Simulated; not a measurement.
A CoSn3 cell: a crystal with Co and Sn atoms exchanged, relaxed.

```yaml
crystal:
  lattice:
    - [8.00576, -3.03255, 0.24891]
    - [8.27850, 3.77207, 0.12403]
    - [0.13794, -0.12524, 6.53961]
  atoms:
    - { symbol: Sn, position: [0.46963, 0.44847, 0.20913] }
    - { symbol: Sn, position: [0.86245, 0.78615, 0.49669] }
    - { symbol: Co, position: [0.62226, 0.61531, 0.02172] }
    - { symbol: Co, position: [0.13719, 0.12205, 0.50508] }
    - { symbol: Sn, position: [0.00460, 0.98979, 0.21976] }
    - { symbol: Co, position: [0.37677, 0.73207, 0.41412] }
    - { symbol: Sn, position: [0.49390, 0.51557, 0.74725] }
    - { symbol: Sn, position: [0.02974, 0.94902, 0.71287] }
    - { symbol: Sn, position: [0.90041, 0.69759, 0.01764] }
    - { symbol: Co, position: [0.63637, 0.07181, 0.21706] }
    - { symbol: Sn, position: [0.27594, 0.30465, 0.47189] }
    - { symbol: Sn, position: [0.50993, 0.18704, 0.85682] }
    - { symbol: Sn, position: [0.39505, 0.97540, 0.17735] }
    - { symbol: Sn, position: [0.80944, 0.45561, 0.35906] }
    - { symbol: Sn, position: [0.50140, 0.83908, 0.69254] }
    - { symbol: Sn, position: [0.99602, 0.28994, 0.87200] }
```

The calculation used an electronic-structure code, DFT PBE, scalar-relativistic, plane waves, PAW.

Plane waves to 420 eV, a k mesh through Γ of 4×4×5 on the computed 16-atom cell and Gaussian smearing (0.10 eV); collinear spin from starting moments 0 0 3 3 0 3 0 0 0 3 0 0 0 0 0 0 μB.

Task: Describe its local order.

Result: Counting as bonded all pairs within 1.3 times the summed covalent radii:

```csv
atom → neighbour,mean count,mean length (Å),spread (Å)
Co → Co,1.00,2.77,0.15
Co → Sn,7.00,2.66,0.11
Sn → Co,2.33,2.66,0.11
Sn → Sn,7.83,3.31,0.17
```

Angles between all pairs of such bonds at an atom (mean ± spread): 99 ± 31° at Co, 95 ± 34° at Sn.

Task: Does it have a gap?

Result: It has no gap on the mesh. One magnetic start was tried.

The final mesh leaves forces up to 0.15 eV/Å and stresses up to 1.0 GPa: the relaxation ran on a coarser mesh, so the cell's shape, its bonds and its energy belong partly to that mesh.

The relaxation stopped before its thresholds.

The k mesh is coarse.

Cost: 2 runs of about 56 core-minutes in all (earlier runs that led there not counted), on Intel Xeon 6975P-C (Granite Rapids) (shared hosts).